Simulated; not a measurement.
The following input was run with an electronic-structure code.

```yaml
crystal:
  lattice:
    - [3.7052775213, 0.0, 0.0]
    - [0.0, 3.7052775213, 0.0]
    - [0.0, 0.0, 24.4831953814]
  atoms:
    - { symbol: C, position: [0.5, 0.5, 0.3471769051] }
    - { symbol: "N", position: [0.5, 0.5, 0.3976761715] }
    - { symbol: Li, position: [0.0, 0.5, 0.4362132692] }
    - { symbol: Li, position: [0.5, 0.0, 0.4362132692] }
    - { symbol: "N", position: [0.0, 0.0, 0.4747503668] }
    - { symbol: C, position: [0.0, 0.0, 0.5252496332] }
    - { symbol: "N", position: [0.0, 0.0, 0.5757488996] }
    - { symbol: Li, position: [0.5, 0.0, 0.6142859973] }
    - { symbol: Li, position: [0.0, 0.5, 0.6142859973] }
    - { symbol: "N", position: [0.5, 0.5, 0.6528230949] }
basis:
  ecutwfc: 420
kpoints:
  mp_grid: { grid: [7, 7, 1] }
hamiltonian:
  xc: pbe
scf:
  occupations: { method: gaussian, width: 0.05 }
output:
  forces: true
  eigenvalues: true
relax:
  adjacent_minimum: "off"
  f_tol: 0.03
  max_steps: 70
  constraints: [{ sites: [0, 1, 2, 3, 4] }]
efield:
  axis: 3
  dipole_correction: true
```

It can be run as
```bash
dft run input.yaml --threads 1 --pin off --backend cpu --events-out ev --progress --plain --runs-dir out  # memory cap (--max-ram) not shown
```

These are results of DFT PBE, scalar-relativistic, plane waves, PAW, not measurements.

Part of what the program printed, abridged (final results; tables in files aren't shown):

```
SCF converged after 2 iterations
Free energy (F): -2856.384012 eV
Harris-Foulkes:  -2856.384012 eV  (|F-HF|=1.95e-8)
Internal energy: -2856.374846 eV  (E = F + TS)
E sigma→0 (E₀):  -2856.379429 eV
Entropy (-TS):   -0.009166 eV (-0.917 meV/atom)
Fermi energy:    -4.159431 eV
Dipole field:    D = 0.078823 V/Å  (p = 0.146419 e·Å, saw-weighted, corrected)
Work function:   Φ+ = 6.4272 eV   Φ− = 8.3570 eV
Levels:          The Fermi level and band energies are counted from a zero that moves with the ramp; work functions are not
--- Per-component energies (eV) ---
  E_band       = -707.777209
  E_kinetic    = 773.756579
  E_local      = -20449.893713  (includes V_loc(G=0)·N_el)
  E_nonlocal   = 110.723886
  E_hartree    = 9733.633444
  E_xc         = -372.795263
  E_vxc        = -470.128967  (∫ρ·V_xc dr)
  E_paw        = -790.480657  (= ΣΔE_a)
  E_vpaw       = -138.992477  (= ΣTr[D̂ρ^β])
  E_aug_tail   = 0.000433  (compensation charges beyond the density's cutoff)
  E_efield     = 0.005771  (sawtooth field / dipole correction)
  E_vefield    = -0.515569  (∫n·V_field dr)
  E_ewald      = 8138.674674
  E_smearing   = -0.009166  (= −TS)
--- Forces (eV/Å), atoms counted from 1 ---
  atom   1  C      0.00000000     0.00000000     3.54023724
  atom   2  N      0.00000000     0.00000000    -3.20120169
  atom   3  Li     0.00000000     0.00000000    -0.12252920
  atom   4  Li     0.00000000     0.00000000    -0.12252920
  atom   5  N      0.00000000     0.00000000    -0.09720601
  atom   6  C      0.00000000     0.00000000     0.01996505
  atom   7  N      0.00000000     0.00000000    -0.00116762
  atom   8  Li     0.00000000     0.00000000    -0.00566213
  atom   9  Li     0.00000000     0.00000000    -0.00566213
  atom  10  N      0.00000000     0.00000000    -0.00439981
--- Band table (eV; the first three rows and the last of 10) ---
  k-point 0: bands = ["-48.4207", "-48.3510", "-47.1228", "-47.0466", "-21.9359", "-20.5206", "-19.9526", "-15.5099", "-10.3342", "-9.4128", "-8.5326", "-8.5326", "-8.4367", "-6.8831", "-6.8831", "-5.3135", "-5.3124", "-5.3124", "-4.4510", "-4.1491", "-4.1491", "-0.2050", "0.9174", "0.9174", "1.5130", "1.8436", "2.1751", "2.1751", "2.7992", "3.7320"]
  k-point 1: bands = ["-48.4171", "-48.3542", "-47.1188", "-47.0501", "-21.9220", "-20.5099", "-19.9468", "-15.5206", "-10.3111", "-9.4998", "-8.6876", "-8.5061", "-8.4972", "-6.9853", "-6.8558", "-5.5015", "-5.2564", "-5.2031", "-4.3207", "-4.1855", "-4.1758", "0.1392", "0.8223", "0.9577", "1.6967", "2.0061", "2.1258", "2.2058", "3.0147", "3.9471"]
  k-point 2: bands = ["-48.4070", "-48.3635", "-47.1078", "-47.0602", "-21.8905", "-20.4857", "-19.9337", "-15.5453", "-10.2448", "-9.7174", "-8.9628", "-8.6655", "-8.4455", "-7.2003", "-6.7942", "-5.6840", "-5.1083", "-5.0720", "-4.3843", "-4.2583", "-4.0505", "0.5110", "1.0653", "1.1083", "1.7863", "1.9893", "2.3531", "2.9106", "3.6432", "4.5276"]
  k-point 9: bands = ["-48.3856", "-48.3821", "-47.0843", "-47.0805", "-21.8015", "-20.4202", "-19.8964", "-15.6253", "-10.0469", "-9.9720", "-9.1092", "-9.1054", "-8.7508", "-7.3667", "-7.3579", "-5.5166", "-5.5079", "-4.7833", "-4.4876", "-4.2408", "-4.0803", "0.5612", "0.5690", "1.8402", "1.9398", "2.2535", "2.9696", "3.5797", "5.1964", "5.4502"]
--- Relaxed structure (5 steps of the walk, 5 accepted, 0 SCFs on fresh bases) ---
  F+E_penalty+E_count = -2856.38401208 eV   max|allowed force component| = 1.997e-2 eV/Å
  atoms:
    - { symbol: C, position: [0.49999999, 0.49999999, 0.3471769051] }
    - { symbol: N, position: [0.49999999, 0.49999999, 0.3976761715] }
    - { symbol: Li, position: [0.0, 0.49999999, 0.43621326] }
    - { symbol: Li, position: [0.49999999, 0.0, 0.43621326] }
    - { symbol: N, position: [0.0, 0.0, 0.47475036] }
    - { symbol: C, position: [0.0, 0.0, 0.52542398] }
    - { symbol: N, position: [0.0, 0.0, 0.57569350] }
    - { symbol: Li, position: [0.49999999, 0.0, 0.61890347] }
    - { symbol: Li, position: [0.0, 0.49999999, 0.61890347] }
    - { symbol: N, position: [0.49999999, 0.49999999, 0.64228687] }
```

The relaxation met its thresholds.

Wall time of the runs: PBE cell relaxation (5 atoms), 47 s on one thread of Arm Neoverse V1; PBE relaxation (10 atoms), 58 s on one thread (processor not recorded). The times give a sense of scale, and aren't a controlled comparison. Some hosts were shared, so the times are rough. The program was a development build.
